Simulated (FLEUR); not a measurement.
# HfTaN2 (R-3m) in FLEUR: notebook, part 2 of 2

FLEUR MaX-R8.1 (later development tree). The steps go on from the part before.

## (4) Equation of state, r2SCAN, 10.74 Å³/atom (volume scaled by 0.96)

Changes to inp.xml since step 3:

```diff
@@ -27,3 +27,3 @@
       <xi:include xmlns:xi="http://www.w3.org/2001/XInclude" href="sym.xml"> </xi:include>
-      <bulkLattice scale="0.9795861087">
+      <bulkLattice scale="0.9864848297">
          <bravaisMatrix>
```

Run with:

```console
inpgen -f crystal.txt -profile fastHighL
# inp.xml edited to the form shown
fleur_MPI
```

Wall time 11 min (1 thread of Arm Neoverse V2, shared host); peak memory 0.17 GiB.

It converged, with:

* Free energy: -838961.9692 eV
* Band gap on the k mesh: none (metal or under the smearing width)
* Valence electrons inside the program's atomic spheres: Ta 24.46; Hf 23.49; N 3.53 (radii Ta 2.35, Hf 2.34, N 1.45 bohr)

Caveat: the meta-GGA is that of a development version, with a GGA for the radial functions and cores and without core tails.

## (5) Equation of state, r2SCAN, 11.19 Å³/atom

Changes to inp.xml since step 4:

```diff
@@ -27,3 +27,3 @@
       <xi:include xmlns:xi="http://www.w3.org/2001/XInclude" href="sym.xml"> </xi:include>
-      <bulkLattice scale="0.9864848297">
+      <bulkLattice scale="1.0000000000">
          <bravaisMatrix>
```

Run with:

```console
inpgen -f crystal.txt -profile fastHighL
# inp.xml edited to the form shown
fleur_MPI
```

It took 11 min on 1 thread of Arm Neoverse V2, shared host; peak memory 0.19 GiB.

It converged, with:

* Free energy: -838962.0072 eV
* Band gap on the k mesh: none (metal or under the smearing width)
* Valence electrons inside the program's atomic spheres: Ta 24.39; Hf 23.42; N 3.50 (radii Ta 2.35, Hf 2.34, N 1.45 bohr)

Caveat: the meta-GGA is that of a development version, with a GGA for the radial functions and cores and without core tails.

## (6) Equation of state, r2SCAN, 11.64 Å³/atom (volume scaled by 1.04)

Changes to inp.xml since step 5:

```diff
@@ -27,3 +27,3 @@
       <xi:include xmlns:xi="http://www.w3.org/2001/XInclude" href="sym.xml"> </xi:include>
-      <bulkLattice scale="1.0000000000">
+      <bulkLattice scale="1.0131594038">
          <bravaisMatrix>
```

Potentials or basis: all-electron, FLAPW.

Run with:

```console
inpgen -f crystal.txt -profile fastHighL
# inp.xml edited to the form shown
fleur_MPI
```

It took 13 min on 1 thread of Arm Neoverse V2, shared host; peak memory 0.19 GiB.

The run converged. Its results:

```yaml
Free_energy: -838961.9104 eV
Band_gap_on_the_k_mesh: none (metal or under the smearing width)
Valence_electrons_inside_the_program's_atomic_spheres: Ta 24.32; Hf 23.35; N 3.47 (radii Ta 2.35, Hf 2.34, N 1.45 bohr)
```

Caveat: the meta-GGA is that of a development version, with a GGA for the radial functions and cores and without core tails.

## (7) Equation of state, r2SCAN, 11.86 Å³/atom (volume scaled by 1.06)

Changes to inp.xml since step 6:

```diff
@@ -27,3 +27,3 @@
       <xi:include xmlns:xi="http://www.w3.org/2001/XInclude" href="sym.xml"> </xi:include>
-      <bulkLattice scale="1.0131594038">
+      <bulkLattice scale="1.0196128224">
          <bravaisMatrix>
```

Run with:

```console
inpgen -f crystal.txt -profile fastHighL
# inp.xml edited to the form shown
fleur_MPI
```

Run time: 13 min. Hardware: 1 thread of Arm Neoverse V2, shared host; peak memory 0.19 GiB.

It converged, with:

```
Free energy                                           : -838961.8199 eV
Band gap on the k mesh                                : none (metal or under the smearing width)
Valence electrons inside the program's atomic spheres : Ta 24.29; Hf 23.32; N 3.46 (radii Ta 2.35, Hf 2.34, N 1.45 bohr)
```

Caveat: the meta-GGA is that of a development version, with a GGA for the radial functions and cores and without core tails.

## (8) Equation of state, r2SCAN

No new run: the results of the series are fitted here.

Results:

| Quantity | Value |
| --- | --- |
| Equilibrium volume | 11.08 Å³/atom |
| Bulk modulus at fixed shape and positions | 313 GPa |

Energy against volume, from the lowest point:
| volume (Å³/atom) | energy (meV/atom) |
| --- | --- |
| 10.518 | 29.28 |
| 10.742 | 9.51 |
| 11.189 | 0.00 |
| 11.637 | 24.21 |
| 11.861 | 46.84 |

Caveat: the meta-GGA is that of a development version, with a GGA for the radial functions and cores and without core tails; the cell was scaled at fixed shape and fractional positions, which overstates the stiffness of a crystal with free parameters, most of all of layers and chains. Spin-orbit coupling is left out, which matters for the levels of Hf, Ta.
